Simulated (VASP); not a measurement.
Crystal: BPO4.

```
P O B
1.0
    -2.16600    2.16600    3.32000
     2.16600   -2.16600    3.32000
     2.16600    2.16600   -3.32000
P O B
1 4 1
Direct
  0.00000 0.00000 0.00000
  0.00700 0.60900 0.87800
  0.87100 0.99300 0.60200
  0.73100 0.12900 0.12200
  0.39100 0.26900 0.39800
  0.75000 0.25000 0.50000
```

```yaml
Program: VASP 6.6.1
Task: relaxation of cell and atoms
Functional: BLYP
Potentials_or_basis: VASP PAW PBE potentials, release 64 (P, O, B)
Cutoff: 600 eV
k_mesh: 9 × 9 × 9
Occupations: fermi-dirac, width 0.05 eV
Spin: no spin polarisation
```

At the start: pressure 9.7 GPa; volume 10.38 Å³/atom.

Question: Where does the relaxation end?

Answer: Over 24 steps the energy falls by 30.2 meV/atom and the volume is 11.31 Å³/atom (+8.9 %); space group I-4 (No. 82, to 0.05 Å).

Step by step:
```csv
step,energy change (eV),largest force (eV/Å),pressure (GPa),volume (Å³)
1,0.0000,1.4519,9.65,62.30
2,0.1391,2.3354,-5.79,68.12
3,-0.1406,0.4018,2.22,64.55
4,-0.1407,0.3741,2.35,64.50
5,-0.1398,0.6125,-2.84,66.15
6,-0.1510,0.2740,-0.27,65.30
7,-0.1607,0.1972,-0.03,65.61
8,-0.1686,0.1429,0.36,66.15
9,-0.1690,0.1541,0.44,66.27
10,-0.1729,0.2240,0.27,66.78
11,-0.1730,0.2452,0.26,66.82
12,-0.1754,0.1938,-0.01,67.05
13,-0.1787,0.0972,-0.57,67.55
14,-0.1768,0.1869,-1.68,68.57
15,-0.1793,0.0772,-0.92,67.88
16,-0.1806,0.0398,-0.32,67.80
17,-0.1808,0.0372,0.05,67.76
18,-0.1808,0.0384,0.08,67.75
19,-0.1810,0.0286,0.10,67.77
20,-0.1812,0.0359,0.12,67.79
21,-0.1812,0.0886,0.17,67.84
22,-0.1813,0.0579,0.15,67.81
23,-0.1814,0.0312,0.06,67.85
24,-0.1814,0.0108,-0.01,67.87
```

Final structure:
```
CELL_PARAMETERS angstrom
-2.24368 2.24368 3.37050
2.24368 -2.24368 3.37050
2.24368 2.24368 -3.37050
ATOMIC_POSITIONS crystal
P 0.00000 0.00000 0.00000
O 0.99833 0.61514 0.86718
O 0.86885 0.00168 0.61681
O 0.74796 0.13115 0.13282
O 0.38486 0.25204 0.38319
B 0.75000 0.25000 0.50000
```

Caveat: the PAW data sets were made with another functional, which shifts forces and pressure a little.

The BLYP cell relaxation behind this (6 atoms in its input) took 45 min of wall time on one MPI rank of Intel Xeon Platinum 8488C (Sapphire Rapids). Launch command: `mpirun -np 1 vasp_std > vasp.out`. The host was shared with other jobs.
